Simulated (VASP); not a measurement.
GeAs under changes of volume

One of the cells (21.530 Å³/atom); the others are scaled copies at fixed shape and fractional positions:

```
As Ge
1.0
    -1.87896    1.87896    3.04910
     1.87896   -1.87896    3.04910
     1.87896    1.87896   -3.04910
As Ge
1 1
Direct
  0.41595 0.41595 0.00000
  0.99805 0.99805 0.00000
```

Measurements of this composition are mostly on another form, of space group No. 12.

```yaml
Program: VASP 6.6.1
Functional: PBE
Potentials_or_basis: VASP PAW PBE potentials, release 64 (As, Ge_d)
Cutoff: 520 eV
k_mesh: 10 × 10 × 10
Occupations: fermi-dirac, width 0.05 eV
Spin: no spin polarisation
```

```csv
volume (Å³/atom),energy over the lowest point (meV/atom),pressure (GPa),largest force (eV/Å)
19.841,?,?,?
20.263,6.03,3.0,0.092
20.685,0.09,1.4,0.040
21.530,0.00,-1.4,0.056
21.952,5.04,-2.5,0.100
22.374,12.99,-3.6,0.140
```

**Question.** What does the run at 19.841 Å³/atom give?

**Answer.** Energy over the lowest point 16.52 meV/atom; pressure 4.9 GPa; largest force 0.147 eV/Å.

Worked out: A Birch-Murnaghan fit of order 3 (a polynomial in V^(-2/3)) to the other rows has its minimum at 21.10 Å³/atom with B0 = V·E''(V) = 69 GPa and B' = 4.6 at fixed shape and positions, which overstates the stiffness. It gives 16.53 meV/atom at 19.841 Å³/atom, against the run's 16.52, and -dE/dV = 4.9 GPa, against 4.9.

Energies are extrapolated to zero smearing.

Cost: 6 timed runs behind this (PBE equation of state; inputs of 2 atoms) needed 73 to 98 s of wall time each (median 87 s), on one MPI rank of Intel Xeon Platinum 8375C (Ice Lake). Launch command: `mpirun -np 1 vasp_std > vasp.out`. The hosts were shared with other jobs.
